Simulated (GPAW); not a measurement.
Runs of GPAW 26.7.0 on TiSe2. It takes space group P-3m1 (No. 164, trigonal). The conventional cell has a = 3.536 Å, b = 3.536 Å, c = 6.004 Å, α = 90.00°, β = 90.00°, γ = 120.00°. Se (site symmetry 3m) is surrounded by 3 Ti at 2.55 Å. Ti (site symmetry -3m) is surrounded by 6 Se at 2.55 Å. 

```tsv
task	level	potentials or basis	spin	cell	k mesh	maxiter	eigensolver	optimizer	fmax	max steps	other keys	mesh quality	gap on the mesh (eV)	pressure (GPa)	relaxed volume (Å³/atom)	largest force (eV/Å)
single point	PBE	GPAW PAW data sets (gpaw-data 1.2.1), pw	off	as given	6 × 6 × 3	80	-	-	-	-	several, not listed	not flagged	none	1.4	-	0.13
relaxation of cell and atoms	OLYP	PAW data sets generated in the run's folder for this functional, pw	off	relaxed	6 × 6 × 3	150	davidson	BFGS	0.02 eV/Å	100	-	not flagged	none	0.0	29.95	0.01
single point	PBE	GPAW PAW data sets (gpaw-data 1.2.1), pw	off	as given	11 × 11 × 6	75	-	-	-	-	several, not listed	not flagged	none	1.5	-	0.10
band structure	revPBE	the program's PAW data sets (release 1.2.1) made for this functional, pw	SOC, no magnetisation	as given	6 × 6 × 3	150	-	-	-	-	-	not flagged	-	(a)	-	0.19
relaxation of cell and atoms	OLYP+D4	PAW data sets generated in the run's folder for this functional, pw	off	relaxed	6 × 6 × 3	150	davidson	BFGS	0.05 eV/Å	100	-	not flagged	none	-0.2	20.12	0.01
single point	PBE	GPAW PAW data sets (gpaw-data 1.2.1), pw	off	as given	5 × 5 × 3	100	-	-	-	-	several, not listed	coarse	none	(b)	-	0.16
band structure	SCAN	GPAW PAW data sets (gpaw-data 1.2.1), pw	SOC, no magnetisation	as given	6 × 6 × 3	150	-	-	-	-	-	not flagged	-	0.4	-	0.13
```

Alike in all rows: cutoff (eV) 600; smearing fermi-dirac 0.05 eV.

Q: Fill in the values left out.

A: (a) 3.2; (b) 1.3.

Caveats: some runs use coarse meshes; this functional lacks dispersion, which binds the layers, so the pressure and a relaxed spacing across them are unreliable (some runs); the real-space grid changes only in steps as the cell moves (some runs); spin-orbit coupling was added after a scalar SCF, so levels and gaps hold it while energy, forces, pressure and moments don't (some runs); this program's spin-orbit splittings come out too wide for heavy elements (some runs); the volume moved by over 15 % at a fixed basis, so the end points are rough (some runs); this functional lacks dispersion, which binds the layers, so the pressure and a relaxed spacing across them are unreliable, and here the layers came unbound (some runs); the volume moved by +38 % from the deposited cell, more than functionals usually miss (some runs).

A k mesh can miss the band edges, and rows without SOC leave out spin-orbit coupling on Se.

A gap of «none» marks a metal or a gap under the smearing width.

Wall time of the runs with 3 atoms in the input: PBE single point (3 runs), 6.8 to 33 s each; revPBE band structure, 35 s; OLYP+D4 cell relaxation, 2 min; SCAN band structure, 2.1 min; OLYP cell relaxation, 4.5 min. They ran on one thread of AMD EPYC 9R14 (Zen 4) or Intel Xeon Platinum 8488C (Sapphire Rapids). This isn't a like-for-like benchmark. The hosts were shared, so the times are rough.
